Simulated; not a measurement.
This script for relaxations under a series of pressures of Mn3CuN, space group Pm-3m with the program through its Python package holds a mistake.

Script `compress_mn3cun.py`:
```python
"""Cell of Mn3CuN under pressure."""

import dft as az
import numpy as np
from pymatgen.core import Lattice, Structure
from pymatgen.io.ase import AseAtomsAdaptor

CUTOFF_EV = 450
K_SPACING = 0.32
XC = "PBEsol"
FILLING = "fermi_dirac"
MIXING_BETA = 0.001
MAX_SCF = 95

def edges_and_angles(cell):
    cell = np.asarray(cell)
    a, b, c = np.linalg.norm(cell, axis=1)
    cosines = cell[1] @ cell[2] / (b * c), cell[0] @ cell[2] / (a * c), cell[0] @ cell[1] / (a * b)
    return (a, b, c, *np.degrees(np.arccos(cosines)))

pmg_structure = Structure(
    Lattice([(3.828847, 0.0, 0.0), (0.0, 3.828847, 0.0), (0.0, 0.0, 3.828847)]),
    ["Mn", "Mn", "Mn", "Cu", "N"],
    [
        (0.0, 0.5, 0.5),
        (0.5, 0.5, 0.0),
        (0.5, 0.0, 0.5),
        (0.0, 0.0, 0.0),
        (0.5, 0.5, 0.5),
    ],
)
mn3cun = az.Crystal.from_ase(AseAtomsAdaptor.get_atoms(pmg_structure)).moments(Mn=5.2)

calc = (
    mn3cun.calculation()
    .basis(CUTOFF_EV)
    .kpoints(spacing=K_SPACING)
    .functional(XC)
    .spin("collinear")
    .hubbard("Mn", "d", u=4.4, j=0.9)
    .occupations(FILLING)
    .mixing("anderson", beta=MIXING_BETA, ndim=1)
    .scf(max_iterations=MAX_SCF)
)

# H = F + PV, with 1 GPa A^3 = 1/160.21766 eV
rows = []
for pressure in [0, 10, 20, 30, 40]:
    done = calc.relax(cell=True, pressure=pressure, max_steps=30).run(threads=1, backend="cpu")
    cell = done.lattice.cell_ang
    n_atoms = len(done.lattice.sites)
    volume = abs(np.linalg.det(cell)) / n_atoms
    enthalpy = done.report["free_energy_ev"] / n_atoms + pressure * volume / 160.21766
    rows.append((pressure, volume, enthalpy, *edges_and_angles(cell)))
    print(f"{pressure} GPa done: {volume:.4f} A^3/atom")

print(" P (GPa)  V (A^3/atom)  H (eV/atom)     a       b       c")
for row in rows:
    print("{:8.1f} {:12.4f} {:14.5f} {:7.4f} {:7.4f} {:7.4f}".format(*row[:6]))
p, v = np.array([row[0] for row in rows], float), np.array([row[1] for row in rows])
print("mean bulk modulus between rows (GPa):", np.round(-np.diff(p) / np.diff(np.log(v)), 1))
```

Running `python compress_mn3cun.py` prints:
```text
Traceback (most recent call last):
  File "compress_mn3cun.py", line 49, in <module>
    done = calc.relax(cell=True, pressure=pressure, max_steps=30).run(threads=1, backend="cpu")
  ...
dft.NonConvergedError: did not converge after 95 iterations: onsite_residual = 5.19e0 (threshold 1.00e-7), under the density mixer `anderson`; raise `scf.max_iter`, which need not help a stalled SCF, or adjust the mixing (`scf.mixing`) or, under a smearing, its width (`scf.occupations.width`, in either direction: another width is another result); this SCF holds its density and magnetisation to the symmetry operations that it keeps, and cannot end on a state that breaks one of them: if the state sought breaks one, re-run with `crystal.symmetry.detect: false`, without `crystal.symmetry.time_reversal: true`, on a non-collinear deck whose state breaks time reversal, with `crystal.symmetry.time_reversal: false` beside it (there exact exchange or a DFT+U term alone can polarise the run; a magnetic state wants starting moments), where the deck allows it (that run may end on another state, and need not converge either); this run sums exchange and correlation on more points than the dense box has (`basis.xc_grid`), where a deck that converges on the dense box may not converge: try another level (where the key is left out runs that use forces, runs that use the stress, dielectric runs by [...]
```
(Library frames cut from the traceback.)

Find the fault and give the corrected script.

The fault: the mixing step is far too small. The change:

```diff
--- before
+++ after
@@ -11,3 +11,2 @@
 FILLING = "fermi_dirac"
-MIXING_BETA = 0.001
 MAX_SCF = 95
@@ -41,3 +40,2 @@
     .occupations(FILLING)
-    .mixing("anderson", beta=MIXING_BETA, ndim=1)
     .scf(max_iterations=MAX_SCF)
```

With that change:

```console
$ python compress_mn3cun.py
0 GPa done: 12.6679 A^3/atom
10 GPa done: 11.8008 A^3/atom
20 GPa done: 11.2340 A^3/atom
30 GPa done: 10.7430 A^3/atom
40 GPa done: 10.3427 A^3/atom
 P (GPa)  V (A^3/atom)  H (eV/atom)     a       b       c
     0.0      12.6679    -3713.66081  3.9862  3.9862  3.9862
    10.0      11.8008    -3712.89898  3.8931  3.8931  3.8931
    20.0      11.2340    -3712.18088  3.8297  3.8297  3.8297
    30.0      10.7430    -3711.49529  3.7731  3.7731  3.7731
    40.0      10.3427    -3710.83764  3.7256  3.7256  3.7256
mean bulk modulus between rows (GPa): [141.  203.2 223.8 263.3]
```

Notes:
- Total energies depend on the potentials; only differences at equal settings carry meaning.
- The magnetic order follows from the starting moments and needn't be the lowest.
- At a fixed pressure a relaxation lowers the enthalpy F + PV, while F alone can rise.
- The mesh is modest for a metal, so energies can be off by several to tens of meV an atom and pressures by half a GPa or more; differences at equal mesh fare better.
- This cell is a computed structure, which may not be the phase found in nature.
- Symmetry holds the cell in this phase, whether or not it is the stable one at each pressure.
- Timing: 5.1 min on 1 thread of Arm Neoverse V2, with other jobs on the host, peak memory 0.63 GiB.
